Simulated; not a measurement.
Density of states of KZnAs (P6_3/mmc, a = 4.210 Å, b = 4.210 Å, c = 10.252 Å, α = 90.00°, β = 90.00°, γ = 120.00°), in states per eV and primitive cell, averaged over bins of 0.3 eV. Level of theory: DFT r2SCAN, scalar-relativistic, plane waves, PAW.

Settings: cutoff 500 eV, Γ-centred mesh 9×9×4 on the computed 6-atom cell, Gaussian smearing of 0.02 eV; no spin polarisation.

The cell is relaxed at this level. The states (both spins) are summed by tetrahedra on a 14×14×6 mesh at the self-consistent density. Energies are bin centres; the table starts no lower than −8 eV and ends at 6 eV, or lower where the solved bands end.

The gap is 0.84 eV at this level, with the zero inside it.

```csv
E − E_F (eV),total,Zn 3d,As 4p,Zn 4s,K 4s
-7.70,37.98,36.75,1.10,0.06,0.02
-7.40,24.14,23.45,0.12,0.20,0.10
-7.10,4.55,4.10,0.05,0.05,0.02
-6.80,0.00,0.00,0.00,0.00,0.00
-6.50,0.00,0.00,0.00,0.00,0.00
-6.20,0.00,0.00,0.00,0.00,0.00
-5.90,0.00,0.00,0.00,0.00,0.00
-5.60,0.12,0.00,0.07,0.04,0.01
-5.30,3.77,0.15,1.99,1.45,0.06
-5.00,2.10,0.11,1.10,0.73,0.02
-4.70,1.37,0.08,0.72,0.43,0.01
-4.40,1.06,0.07,0.55,0.30,0.01
-4.10,0.85,0.05,0.45,0.23,0.01
-3.80,0.73,0.05,0.39,0.18,0.01
-3.50,1.22,0.04,0.84,0.15,0.06
-3.20,2.14,0.05,1.58,0.13,0.22
-2.90,2.04,0.04,1.59,0.10,0.15
-2.60,2.85,0.06,2.22,0.13,0.24
-2.30,3.63,0.07,2.94,0.11,0.27
-2.00,4.55,0.10,3.85,0.10,0.18
-1.70,4.66,0.11,3.99,0.05,0.19
-1.40,6.08,0.14,5.43,0.03,0.09
-1.10,1.61,0.06,1.41,0.02,0.00
-0.80,0.90,0.04,0.77,0.01,0.00
-0.50,0.33,0.02,0.29,0.00,0.00
-0.20,0.00,0.00,0.00,0.00,0.00
0.10,0.00,0.00,0.00,0.00,0.00
0.40,0.00,0.00,0.00,0.00,0.00
0.70,0.03,0.00,0.00,0.00,0.01
1.00,0.24,0.00,0.02,0.02,0.08
1.30,2.01,0.00,0.08,0.06,0.45
1.60,2.82,0.01,0.21,0.14,0.45
1.90,3.39,0.01,0.45,0.38,0.53
2.20,4.34,0.02,0.77,0.80,0.68
2.50,3.64,0.02,0.69,0.75,0.56
2.80,2.89,0.01,0.52,0.63,0.44
3.10,2.88,0.01,0.61,0.62,0.53
3.40,1.96,0.01,0.41,0.37,0.34
3.70,2.10,0.01,0.37,0.36,0.37
4.00,2.57,0.00,0.33,0.32,0.43
```

The columns after the total are the main Löwdin projections on the occupied valence shells of the potentials; 2 others are left out. The rest of the total lies in those, in shells that are empty in the free atom, which aren't projected, and between the atoms.

Cost: 4 timed runs behind this took 10 s to 2.8 min of wall time each, on one thread (processor not recorded). Among them: r2SCAN single point, 2.8 min. The program was a development build.
